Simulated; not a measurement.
**BaAl2Si2: checking a database structure before trusting its electric field gradients**

The cell is a Materials Project structure (computed, not necessarily an observed phase).

Space group Pnma (No. 62); a = 10.1501, b = 4.2427, c = 10.9119 Å.

```csv
site,Wyckoff,site symmetry,x,y,z
Ba,4c,.m.,0.2473,0.2500,0.1748
Al5,4c,.m.,0.6004,0.2500,0.0469
Al9,4c,.m.,0.5410,0.2500,0.6178
Si13,4c,.m.,0.9764,0.2500,0.6556
Si17,4c,.m.,0.3544,0.2500,0.4588
```

One atom of each set is listed.

All values are calculated (DFT, PBE, plane waves and PAW, scalar-relativistic, 420 eV cutoff, Γ-centred 3×7×3 k-points, Fermi–Dirac smearing 0.02 eV), not measured.

Problem. Do the atoms and the cell lie near the calculated equilibrium?

Solution. Yes. The largest force is 0.086 eV/Å, on atom 16 (Si: 4 Al at 2.54–2.56 Å), and the pressure is 0.1 GPa.

Timing: the run behind this (20 atoms in its input) took 31 s on one thread of Intel Xeon 6975P-C (Granite Rapids), with a peak memory of 0.94 GiB. The host was shared, and the program was a development build.
